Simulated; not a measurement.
**Sc2Si2O7: the band gap up the ladder of functionals**

One table from this session's results is given with a row withheld; the runs are named, their logs left out.

The runs shown are made with an electronic-structure code. PAW datasets, plane waves. (Simulation; spin polarisation is off.)

### The system as given

The cell was relaxed beforehand with r2SCAN.

The symmetry is C2/m (No. 12, monoclinic); a = 6.514 Å, b = 8.499 Å, c = 4.688 Å, β = 102.8° in the conventional setting, 11.50 Å³ an atom. Around Sc lie 6 O at 2.09–2.19 Å; around Si lie 4 O at 1.61–1.63 Å; around O lie 2 Si at 1.61 Å; around O lie 1 Si at 1.63 Å and 2 Sc at 2.10 Å; around O lie 1 Si at 1.63 Å and 2 Sc at 2.09–2.19 Å.

Structure file:

Space group C2/m (No. 12). a = 6.514 Å, b = 8.499 Å, c = 4.688 Å, α = 90.00°, β = 102.80°, γ = 90.00°
| atom | site | symmetry | x | y | z |
| --- | --- | --- | --- | --- | --- |
| Sc | 4h | 2 | 0.5000 | 0.8097 | 0.5000 |
| Si | 4i | m | 0.2240 | 0.0000 | 0.9081 |
| O | 2a | 2/m | 0.0000 | 0.0000 | 0.0000 |
| O | 4i | m | 0.3939 | 0.0000 | 0.2205 |
| O | 8j | 1 | 0.2360 | 0.1576 | 0.7132 |

The first run:

The input, input.yaml:

```yaml
crystal:
  lattice:
    - [3.2568845365, -4.249288418, 0.0109221244]
    - [3.2568845365, 4.249288418, 0.0109221244]
    - [-1.0537546241, 0.0, 4.5681444878]
  atoms:
    - { symbol: Sc, position: [0.6903127853, 0.3096872147, 0.5] }
    - { symbol: Sc, position: [0.3096872147, 0.6903127853, 0.5] }
    - { symbol: Si, position: [0.2239622426, 0.2239622426, 0.9080616452] }
    - { symbol: Si, position: [0.7760377574, 0.7760377574, 0.0919383548] }
    - { symbol: O, position: [0.0, 0.0, 0.0] }
    - { symbol: O, position: [0.393878314, 0.393878314, 0.2205037898] }
    - { symbol: O, position: [0.606121686, 0.606121686, 0.7794962102] }
    - { symbol: O, position: [0.0784157317, 0.393525755, 0.7132092426] }
    - { symbol: O, position: [0.606474245, 0.9215842683, 0.2867907574] }
    - { symbol: O, position: [0.9215842683, 0.606474245, 0.2867907574] }
    - { symbol: O, position: [0.393525755, 0.0784157317, 0.7132092426] }
kpoints:
  mp_grid: { grid: [6, 6, 6] }
  band_path:
    path:
      - [[0.0, 0.0, 0.0], [-0.5, 0.5, 3.348518625359e-18], [-0.5, 0.5, 0.5], [-3.832713010123e-19, -2.98294228019e-19, 0.5], [0.0, 0.0, 0.0]]
      - [[-0.5, 1.506125373937e-17, 0.5], [0.0, 0.0, 0.0], [-0.5, 2.370791566284e-17, -3.209934666054e-17]]
    npoints: 10
hamiltonian:
  xc: pbe
scf:
  occupations: { method: fermi_dirac, width: 0.02 }
  n_extra_bands: 6
output:
  forces: true
  stress: true
  eigenvalues: true
```

On the command line:

```
$ dft run input.yaml --threads 4 --pin off --max-ram 7372MiB --backend cpu --events-out ev --progress --plain --runs-dir out
```

Steps of the session up to this table: PBE bands along the symmetry lines; r2SCAN at the same geometry; HSE06 at the same geometry; PBE0; LDA at the same geometry; DDH-PBE0; LC-ωPBE at the same geometry.

One of the session's tables, all rows but one given; the rest of the session is left out.

| level | gap (eV) |
| --- | --- |
| PBE | 4.41 |
| r2SCAN | 4.95 |
| HSE06 | 6.39 |
| PBE0 | 7.16 |
| LDA | ? |
| DDH-PBE0 | 7.52 |
| LC-ωPBE | 12.20 |

Q: Estimate the row for LDA from the others.

The run gave: gap (eV): 4.28. In the column «gap (eV)» it is the lowest.

Meshes: PBE 6×6×6, r2SCAN 6×6×6, HSE06 4×4×4, PBE0 4×4×4, LDA 6×6×6, DDH-PBE0 4×4×4, LC-ωPBE 4×4×4.

PBE reaches 69 % of the HSE06 value, and r2SCAN 78 %. PBE0 lies 0.78 eV above HSE06, which differs from it by screening the long-range exchange.

Limits of these values: Warnings in the runs' records: stress exchange threshold loose, stress scf threshold loose.

Cost: 7 timed runs behind this (inputs of 11 atoms) took 9.8 s to 3.1 min of wall time each (median 90 s), on 4 threads of Arm Neoverse V1. For example: LDA single point, 9.8 s; PBE band structure, 11 s; r2SCAN single point, 20 s; LC-wPBE single point, 90 s; HSE06 single point, 2.3 min; PBE0 single point, 2.4 min. The times give a sense of scale, and aren't a controlled comparison. The hosts were shared, and the program was a development build.
